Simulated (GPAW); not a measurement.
# AlIr (Pm-3m) in GPAW: notebook

One crystal, AlIr, is run at these levels: LDA; tasks: band structure.

All numbers are computed with GPAW 26.7.0; they aren't measurements. Logs are shortened: lines on timing, memory, paths and dates and some standing lists are left out, and cuts for length are marked. The log counts tension as positive stress, the text compression.

## Step 1: The structure

It takes space group Pm-3m (No. 221, cubic). The conventional cell has a = 2.995 Å, b = 2.995 Å, c = 2.995 Å, α = 90.00°, β = 90.00°, γ = 90.00°. Ir (site symmetry m-3m) is surrounded by 8 Al at 2.59 Å. Around Al (site symmetry m-3m) lie 8 Ir at 2.59 Å.

The cell comes from a database or a generator and needn't be the stable form of this composition.

## Step 2: Band structure, LDA

Contents of run.py:

```python
from ase.dft.bandgap import bandgap
from ase.io import read, write
from ase.units import GPa
from gpaw import GPAW, PW

atoms = read('AlIr.xyz')

calc = GPAW(mode=PW(600),
            xc='LDA',
            kpts={'size': (9, 9, 9), 'gamma': True},
            occupations={'name': 'fermi-dirac', 'width': 0.05},
            nbands=19,
            convergence={'density': 1e-05, 'energy': 1e-05},
            maxiter=150,
            txt='gpaw.txt')
atoms.calc = calc
energy = atoms.get_potential_energy()
forces = atoms.get_forces()
stress = atoms.get_stress()
calc.write('gs.gpw')
write('result.traj', atoms)
print(f'Energy: {energy:.6f} eV')
print('Forces (eV/A):')
print(forces.round(4))
print('Stress (GPa):', (stress / GPa).round(3))
print('Fermi level:', round(calc.get_fermi_level(), 4), 'eV')
print(f'Gap: {bandgap(calc)[0]:.4f} eV, direct: {bandgap(calc, direct=True)[0]:.4f} eV')

path = atoms.cell.bandpath('GXMGRX,MR', npoints=80, eps=1e-4)
bs_calc = calc.fixed_density(kpts=path, symmetry='off', nbands=28,
                             convergence={'bands': 'CBM+6.0', 'eigenstates': 1e-6}, txt='bands.txt')
bs = bs_calc.band_structure()
bs.write('bs.json')
print(f'Gap on the path: {bandgap(bs_calc)[0]:.4f} eV')
```

Contents of AlIr.xyz:

```xyz
2
Lattice="2.9945548500 0.0000000000 0.0000000000 0.0000000000 2.9945548500 0.0000000000 0.0000000000 0.0000000000 2.9945548500" Properties=species:S:1:pos:R:3 pbc="T T T"
Ir     1.4972774250      1.4972774250      1.4972774250
Al     0.0000000000      0.0000000000      0.0000000000
```

Potentials or basis: the program's PAW data sets (release 1.2.1) made for this functional, pw.

Started as:

```
$ OMP_NUM_THREADS=1 python run.py
```

gpaw.txt:

```text
__  _  _
 | _ |_)|_||  |
 |__||  | ||/\| - 26.7.0

Input parameters:
  mode=PW(ecut=600.0),
  convergence={'density': 1e-05, 'energy': 1e-05},
  kpts=MonkhorstPack(size=(9, 9, 9), gamma=True),
  maxiter=150,
  nbands=19,
  occupations=Occupations(name='fermi-dirac', width=0.05),
  xc=XC(name='LDA')

Diagonalizing LCAO Hamiltonian
Converting LCAO to pw mode
   .------.
  /|      |
 * |      |
 | |  Ir  |
 | .------.
 |/      /
 Al-----*

Atoms  # Å, Bohr magnetons
|   | symbol |        x |        y |        z |    initial magnetic moments |
|---|--------|----------|----------|----------|-----------------------------|
| 0 |     Ir | 1.497277 | 1.497277 | 1.497277 | ( 0.0000,  0.0000,  0.0000) |
| 1 |     Al | 0.000000 | 0.000000 | 0.000000 | ( 0.0000,  0.0000,  0.0000) |

Unit cell  # Å
| periodic |        x |        y |        z |  lengths |    angles |
|----------|----------|----------|----------|----------|-----------|
|      yes | 2.994555 | 0.000000 | 0.000000 | 2.994555 | 90.000000 |
|      yes | 0.000000 | 2.994555 | 0.000000 | 2.994555 | 90.000000 |
|      yes | 0.000000 | 0.000000 | 2.994555 | 2.994555 | 90.000000 |

Number of symmetries: 48
Symmetry operations  # r_c * U_cc + t_c -> r_c
|    | kind |            matrix            |
|----|------|------------------------------|
|  0 |  E   |  1, 0, 0,  0, 1, 0,  0, 0, 1 |
|  1 |  σ   |  1, 0, 0,  0, 1, 0,  0, 0,-1 |
|  2 |  σ   |  1, 0, 0,  0, 0, 1,  0, 1, 0 |
|  3 |  C4  |  1, 0, 0,  0, 0, 1,  0,-1, 0 |
|  4 |  C4  |  1, 0, 0,  0, 0,-1,  0, 1, 0 |
|  5 |  σ   |  1, 0, 0,  0, 0,-1,  0,-1, 0 |
|  6 |  σ   |  1, 0, 0,  0,-1, 0,  0, 0, 1 |
|  7 |  C2  |  1, 0, 0,  0,-1, 0,  0, 0,-1 |
|  8 |  σ   |  0, 1, 0,  1, 0, 0,  0, 0, 1 |
|  9 |  C2  |  0, 1, 0,  1, 0, 0,  0, 0,-1 |
| 10 |  C3  |  0, 1, 0,  0, 0, 1,  1, 0, 0 |
| 11 |  S6  |  0, 1, 0,  0, 0, 1, -1, 0, 0 |
| 12 |  S6  |  0, 1, 0,  0, 0,-1,  1, 0, 0 |
| 13 |  C3  |  0, 1, 0,  0, 0,-1, -1, 0, 0 |
| 14 |  C4  |  0, 1, 0, -1, 0, 0,  0, 0, 1 |
| 15 |  S4  |  0, 1, 0, -1, 0, 0,  0, 0,-1 |
| 16 |  C3  |  0, 0, 1,  1, 0, 0,  0, 1, 0 |
| 17 |  S6  |  0, 0, 1,  1, 0, 0,  0,-1, 0 |
| 18 |  σ   |  0, 0, 1,  0, 1, 0,  1, 0, 0 |
| 19 |  C4  |  0, 0, 1,  0, 1, 0, -1, 0, 0 |
| 20 |  C2  |  0, 0, 1,  0,-1, 0,  1, 0, 0 |
| 21 |  S4  |  0, 0, 1,  0,-1, 0, -1, 0, 0 |
| 22 |  S6  |  0, 0, 1, -1, 0, 0,  0, 1, 0 |
| 23 |  C3  |  0, 0, 1, -1, 0, 0,  0,-1, 0 |
| 24 |  S6  |  0, 0,-1,  1, 0, 0,  0, 1, 0 |
| 25 |  C3  |  0, 0,-1,  1, 0, 0,  0,-1, 0 |
| 26 |  C4  |  0, 0,-1,  0, 1, 0,  1, 0, 0 |
| 27 |  σ   |  0, 0,-1,  0, 1, 0, -1, 0, 0 |
| 28 |  S4  |  0, 0,-1,  0,-1, 0,  1, 0, 0 |
| 29 |  C2  |  0, 0,-1,  0,-1, 0, -1, 0, 0 |
| 30 |  C3  |  0, 0,-1, -1, 0, 0,  0, 1, 0 |
| 31 |  S6  |  0, 0,-1, -1, 0, 0,  0,-1, 0 |
| 32 |  C4  |  0,-1, 0,  1, 0, 0,  0, 0, 1 |
| 33 |  S4  |  0,-1, 0,  1, 0, 0,  0, 0,-1 |
| 34 |  S6  |  0,-1, 0,  0, 0, 1,  1, 0, 0 |
| 35 |  C3  |  0,-1, 0,  0, 0, 1, -1, 0, 0 |
| 36 |  C3  |  0,-1, 0,  0, 0,-1,  1, 0, 0 |
| 37 |  S6  |  0,-1, 0,  0, 0,-1, -1, 0, 0 |
| 38 |  σ   |  0,-1, 0, -1, 0, 0,  0, 0, 1 |
| 39 |  C2  |  0,-1, 0, -1, 0, 0,  0, 0,-1 |
| 40 |  σ   | -1, 0, 0,  0, 1, 0,  0, 0, 1 |
| 41 |  C2  | -1, 0, 0,  0, 1, 0,  0, 0,-1 |
| 42 |  C2  | -1, 0, 0,  0, 0, 1,  0, 1, 0 |
| 43 |  S4  | -1, 0, 0,  0, 0, 1,  0,-1, 0 |
| 44 |  S4  | -1, 0, 0,  0, 0,-1,  0, 1, 0 |
| 45 |  C2  | -1, 0, 0,  0, 0,-1,  0,-1, 0 |
| 46 |  C2  | -1, 0, 0,  0,-1, 0,  0, 0, 1 |
| 47 |  i   | -1, 0, 0,  0,-1, 0,  0, 0,-1 |

BZ-sampling:
  Number of BZ points: 729
  Number of IBZ points: 35

  Monkhorst-Pack size: [9, 9, 9]
  Monkhorst-Pack shift: [0, 0, 0]

K-points  # in reciprocal-cell coordinates
|     |                                coordinates |     weight |
|-----|--------------------------------------------|------------|
|   0 | (  0.00000000,   0.00000000,   0.00000000) | 0.00137174 |
|   1 | (  0.11111111,   0.00000000,   0.00000000) | 0.00823045 |
|   2 | (  0.11111111,   0.11111111,   0.00000000) | 0.01646091 |
|   3 | (  0.11111111,   0.11111111,   0.11111111) | 0.01097394 |
|   4 | (  0.22222222,   0.00000000,   0.00000000) | 0.00823045 |
|   5 | (  0.22222222,   0.11111111,   0.00000000) | 0.03292181 |
|   6 | (  0.22222222,   0.11111111,   0.11111111) | 0.03292181 |
|   7 | (  0.22222222,   0.22222222,   0.00000000) | 0.01646091 |
|   8 | (  0.22222222,   0.22222222,   0.11111111) | 0.03292181 |
|   9 | (  0.22222222,   0.22222222,   0.22222222) | 0.01097394 |
| ... |                                            |            |
|  34 | (  0.44444444,   0.44444444,   0.44444444) | 0.01097394 |

Plane wave coefficients: 922
Cutoff: 600.0 eV

Spin-components: 1 (collinear spins)
Bands:           19
Projectors:      11
Spin-degeneracy: 2
Datatype:        complex128

Parallelization:
  kpt:    1
  domain: 1
  band:   1

Density:
  Valence electrons: 18.0
  Components: 1
  Grid points: [18 18 18]
  Charge: 0.0  # |e|

Potential:
  Grid points: [18 18 18]

species:
  Ir:
    name:    Iridium
    Z:       77.0
    valence: 15
    core:    62
    charge:  0.0  # [|e|]
    compensation charges:
      type: gauss
      rc: 0.40  # [Å]
      lmax: 2
    cutoffs:
      filter: 2.40  # [Å]
      core: 2.36  # [Å]
    projectors
    | kind |    occ | energy [eV] | rcut [Å] |
    |------|--------|-------------|----------|
    |   6s |  2.000 |      -6.559 |    1.296 |
    |   5p |  6.000 |     -54.966 |    1.328 |
    |   6p |  0.000 |      -1.355 |    1.328 |
    |   5d |  7.000 |      -7.377 |    1.286 |
    |    s |        |      20.652 |    1.296 |
    |    d |        |      19.835 |    1.286 |

    Using partial waves for Ir as LCAO basis

  Al:
    name:    Aluminium
    Z:       13.0
    valence: 3
    core:    10
    charge:  0.0  # [|e|]
    compensation charges:
      type: gauss
      rc: 0.34  # [Å]
      lmax: 2
    cutoffs:
      filter: 1.91  # [Å]
      core: 2.36  # [Å]
    projectors
    | kind |    occ | energy [eV] | rcut [Å] |
    |------|--------|-------------|----------|
    |   3s |  2.000 |      -7.830 |    1.085 |
    |   3p |  1.000 |      -2.783 |    1.085 |
    |    s |        |      19.382 |    1.085 |
    |    p |        |      24.428 |    1.085 |
    |    d |        |       0.000 |    1.085 |

    Using partial waves for Al as LCAO basis

Reference energy: -490790.659269  # eV

eigensolver:
  PPCG
  Converge bands: occupied
  niter=2

density mixing:
  MSR1-Mixer
  Pratt-step length: 0.05
  Maximum mixing coefficient: 0.75
  Old densities: 10
  SVD Regularization: 0.005
  Good broyden scale: 1.0
  Trust region scale: 1.0
  Backstep threshold: 4.0
  History deletion threshold: 6.0
  Fourier metric: weight=20.0, sigma=0.015

occupation numbers:
  Fermi-Dirac:
    width: 0.0500  # eV

poisson solver:
  ecut: 4800.0  # eV

xc functional:
  name: None

convergence criteria:
[... 6 lines left out ...]
|iter     | |      energy | eigst |  dens |
|---------|-|-------------|-------|-------|
|iter:   1| |  -16.946725 | +0.36 |       |
|iter:   2| |  -16.940487 | -2.73 | -1.33 |
|iter:   3| |  -16.902638 | -2.47 | -1.36 |
|iter:   4| |  -16.907595 | -3.24 | -1.95 |
|iter:   5| |  -16.908141 | -4.38 | -2.53 |
|iter:   6| |  -16.908143 | -6.79 | -3.93 |
|iter:   7| |  -16.908144c| -7.46c| -4.42 |
|iter:   8| |  -16.908143c| -7.47c| -4.75 |
|iter:   9| |  -16.908143c| -8.05c| -5.11c|

Converged in 9 steps
Energy contributions relative to reference atoms: (reference = -490790.659269)

Energy contributions:
  Kinetic:          11.807929
  Coulomb:          -8.376309
  Zero:             -0.235157
  External:          0.000000
  Xc:              -20.102339
  Entropy:          -0.004535
  Spinorbit:         0.000000
  ----------------------------
  Free energy:     -16.910411
  Extrapolated:    -16.908143

dipole moment: (-5.132523, -5.132523, -5.132523)  # |e|*Ang

Fermi level: 12.358
Eigenvalues  # (at kpt = [0.000, 0.000, 0.000])
| band index |      eig [eV] | occ [0-2] |
|------------|---------------|-----------|
|          0 |       -37.200 |     2.000 |
|          1 |       -37.200 |     2.000 |
|          2 |       -37.200 |     2.000 |
|          3 |         0.185 |     2.000 |
|          4 |         6.584 |     2.000 |
|          5 |         6.584 |     2.000 |
[... 9 lines left out ...]
|         15 |        30.784 |     0.000 |
|         16 |        30.784 |     0.000 |
|        ... |               |           |
|         18 |        32.799 |     0.000 |

No gap
No difference between direct/indirect transitions

Forces  # eV/Ang
|        x |        y |        z |
|----------|----------|----------|
|  0.00000 |  0.00000 |  0.00000 |  # Ir   0
| -0.00000 | -0.00000 | -0.00000 |  # Al   1

Stress tensor  # eV/Ang^3
|        x |        y |        z |
|----------|----------|----------|
| 0.036857 | 0.000000 | 0.000000 |
| 0.000000 | 0.036857 | 0.000000 |
| 0.000000 | 0.000000 | 0.036857 |

# Writing to gs.gpw (mode='')
```

stdout:

```text
Energy: -16.908143 eV
Forces (eV/A):
[[ 0.  0.  0.]
 [-0. -0. -0.]]
Stress (GPa): [5.905 5.905 5.905 0.    0.    0.   ]
Fermi level: 12.3581 eV
Gap: 0.0000 eV, direct: 0.0000 eV
Gap on the path: 0.0000 eV
```

bands.txt:

```text
Diagonalizing LCAO Hamiltonian
Converting LCAO to pw mode
convergence criteria:
- Maximum integral of absolute [eigenst]ate change: 1e-06 eV^2 / valence electron
maximum number of iterations: 150

SCF iterations
|iter     | |      energy | eigst |  dens |
|---------|-|-------------|-------|-------|
|iter:   1| |             | +0.29 |       |
[... 84 lines left out ...]
         [0.5       , 0.5       , 0.18181818],
         [0.5       , 0.5       , 0.22727273],
         [0.5       , 0.5       , 0.27272727],
         [0.5       , 0.5       , 0.31818182],
         [0.5       , 0.5       , 0.36363636],
         [0.5       , 0.5       , 0.40909091],
         [0.5       , 0.5       , 0.45454545],
         [0.5       , 0.5       , 0.5       ]])),
  maxiter=150,
  nbands=28,
  occupations=Occupations(name='fermi-dirac', width=0.05),
  symmetry=Symmetry(point_group=False, time_reversal=False),
  xc=XC(name='LDA')
```

Wall time 29 s (1 thread of Arm Neoverse V1, shared host); peak memory 0.21 GiB.

What came out:

```yaml
Free_energy: -16.9104 eV
Pressure: -5.9 GPa
Band_gap_along_the_path: none (metal or under the smearing width)
```

Levels at the corners of the path, in eV from the Fermi level:
| point | band 6 | band 7 | band 8 | band 9 | band 10 | band 11 | band 12 |
| --- | --- | --- | --- | --- | --- | --- | --- |
| Γ | -5.77 | -1.71 | -1.71 | -1.71 | 4.27 | 4.27 | 4.27 |
| X | -5.00 | -3.63 | -3.63 | -1.42 | 0.28 | 6.00 | 9.15 |
| M | -3.18 | -3.18 | -3.15 | -3.15 | -0.23 | 2.27 | 5.15 |
| Γ | -5.77 | -1.71 | -1.71 | -1.71 | 4.27 | 4.27 | 4.27 |
| R | -6.66 | -0.12 | -0.12 | 0.96 | 2.10 | 2.10 | 2.10 |
| X | -5.00 | -3.63 | -3.63 | -1.42 | 0.28 | 6.00 | 9.15 |
| M | -3.18 | -3.18 | -3.15 | -3.15 | -0.23 | 2.27 | 5.15 |
| R | -6.66 | -0.12 | -0.12 | 0.96 | 2.10 | 2.10 | 2.10 |

Caveat: spin-orbit coupling is left out, which moves the levels of the heavy elements.

(Part 1 of 2 ends here.)
